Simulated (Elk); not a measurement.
SnTe: equation of state with PBEsol

SnTe:

```
Te Sn
1.0
     0.00000    3.61115    3.61115
     3.61115    0.00000    3.61115
     3.61115    3.61115    0.00000
Te Sn
1 1
Direct
  0.25000 0.25000 0.25000
  0.00000 0.00000 0.00000
```

Measurements of this composition are mostly on another form, of space group No. 225.

```json
{"Program": "Elk 11.2.3 (patched build)", "Task": "equation of state", "Functional": "PBEsol", "Potentials or basis": "APW+lo converged", "rgkmax": "10", "k mesh": "7 × 7 × 7", "Occupations": "fermi-dirac, width 0.05 eV", "Spin": "no spin polarisation"}
```

```
Equilibrium volume                      : 44.45 Å³/atom
Bulk modulus                            : 27 GPa
Pressure derivative of the bulk modulus : 3.7 (rough: it moves with the points fitted)
```

Energy against volume, from the lowest point:
```csv
volume (Å³/atom),energy (meV/atom)
44.265,0.00
45.207,1.00
46.149,5.02
47.091,11.75
48.033,21.16
48.974,32.75
49.916,46.40
```

All runs of the series together: 19 min on 2 threads of Arm Neoverse V2, with other jobs on the host.

Spin-orbit coupling is left out, which matters for the levels of Te.
